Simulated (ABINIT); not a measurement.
A run of ABINIT 10.8.3 (patched build):

run.abi

```
# Datasets: one volume each
ndtset 7
getwfk -1
scalecart1 3*0.9795861087
scalecart2 3*0.9864848297
scalecart3 3*0.9932883884
scalecart4 3*1.0000000000
scalecart5 3*1.0066227096
scalecart6 3*1.0131594038
scalecart7 3*1.0196128224

# Pseudopotentials
pp_dirpath "./"
pseudos "Sn.GGA_PBE-JTH.xml, S.GGA_PBE-JTH.xml"

# Structure
acell 8.7260146589 8.7260146589 8.7260146589
rprim
     0.0000000000     0.7071067812     0.7071067812
     0.7071067812     0.0000000000     0.7071067812
     0.7071067812     0.7071067812     0.0000000000
ntypat 2
znucl 50 16
natom 2
typat 1 2
xred
     0.0000000000     0.0000000000     0.0000000000
     0.2500000000     0.2500000000     0.2500000000

# Plane-wave basis
ecut 598.650497 eV
pawecutdg 44.0
pawxcdev 0

# k points
kptopt 1
ngkpt 7 7 7
nshiftk 1
shiftk 0.0 0.0 0.0

# Exchange and correlation
ixc -116133

# Bands and occupations
nband 14
occopt 3
tsmear 0.05 eV

# SCF cycle
nstep 100
tolvrs 1.0e-9

# Output
iomode 3
prtwf 1
prtden 0
prteig 0
prtebands 0
enunit 2
```

Potentials or basis: JTH PAW PBE v2.0.

Launch:

```bash
$ abinit run.abi > log 2>&1
```

Hardware: 1 thread of AMD EPYC 7571, with other jobs on the host.

Task: Estimate the wall time of this run.

Result: Wall time 6 min on 1 thread of AMD EPYC 7571 (shared host), peak memory 0.17 GiB. Counts: scf iterations 72, mpi ranks 1, k points 20, bands 14, plane waves 2197.
